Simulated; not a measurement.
# Relaxing GdTl3 (AuCu3-type structure)

**What was measured.** A cell as deposited of cubic GdTl3 (space group Pm-3m), temperature not stated, from the Crystallography Open Database (1960), has a = 4.690 Å and 25.79 Å³/atom.

Method: PBEsol, scalar-relativistic; collinear spin; PAW, 420 eV, Γ-centred 8×8×8 mesh, 0.05 eV Gaussian smearing; PAW files: the program's generated set soft_2.

The start was a prototype's sites filled with these elements; the Crystallography Open Database holds the compound in this structure.

The first cell, 1 % over the database's volume:

```
CELL_PARAMETERS angstrom
4.70558 0.00000 0.00000
0.00000 4.70558 0.00000
0.00000 0.00000 4.70558
ATOMIC_POSITIONS crystal
Gd 0.00000 0.00000 0.00000
Tl 0.00000 0.50000 0.50000
Tl 0.50000 0.50000 0.00000
Tl 0.50000 0.00000 0.50000
```

Starting moments (μB, in the order of the atoms): 7.0, 0.0, 0.0, 0.0.

The steps in volume:

| run | level | k-mesh | kind | V (Å³/atom) | P (GPa) | E − E(final) (meV/atom) | gap on the mesh (eV) | largest moment (μB) |
| --- | --- | --- | --- | --- | --- | --- | --- | --- |
| 1 | PBEsol | 8×8×8 | fixed cell | 26.05 | -0.4 | 0.3 | metal | 6.97 |
| 2 | PBEsol | 8×8×8 | fixed cell | 25.94 | -0.2 | 0.1 | metal | 6.97 |
| 3 | PBEsol | 8×8×8 | fixed cell | 25.85 | 0.0 | 0.0 | metal | 6.97 |

Cell and atoms are those of this level's equilibrium.

The final structure (symmetry read at 0.01 Å). Symmetry: Pm-3m, No. 221, cubic system. Conventional cell: a = 4.693 Å, b = 4.693 Å, c = 4.693 Å, α = 90.00°, β = 90.00°, γ = 90.00°. Gd (site symmetry m-3m) is surrounded by 12 Tl at 3.32 Å. Tl (site symmetry 4/mmm) is surrounded by 4 Gd at 3.32 Å and 8 Tl at 3.32 Å. (Shells end 15 % past the nearest neighbour.)

| atom | site | symmetry | x | y | z |
| --- | --- | --- | --- | --- | --- |
| Gd | 1a | m-3m | 0.0000 | 0.0000 | 0.0000 |
| Tl | 3c | 4/mm.m | 0.0000 | 0.5000 | 0.5000 |

- At the final geometry the gap, band path included, is zero (metallic) and the site spin moments are Gd 6.97 μB.
- The equation of state gives B0 = 55 GPa and B0′ = 5.1.
- Against the elements' standard states, run alike and uncorrected, the formation energy is -0.33 eV/atom.
- The runs in the table took roughly 2.5 core-minutes.

**Against experiment.** PBEsol gives 4.693 Å and 25.85 Å³/atom, +0.2 % in volume (+0.1 % in length) from the database's cell. Agreement this close is partly luck: the calculation is for a static lattice, the crystal has zero-point motion and thermal expansion, roughly 0.9 to 2.2 % in volume at 300 K (room temperature assumed) by Grüneisen's rule, γ·3k_BT/(B0·V0) with γ of 1 to 2.5.

Without a U the 4f levels of Gd lie too near the Fermi level, so their share of the states there, and what hangs on it, is overstated. No spin–orbit coupling, a notable omission for heavy elements. Site moments are of spin, integrated over atomic spheres. No antiparallel order was tried.
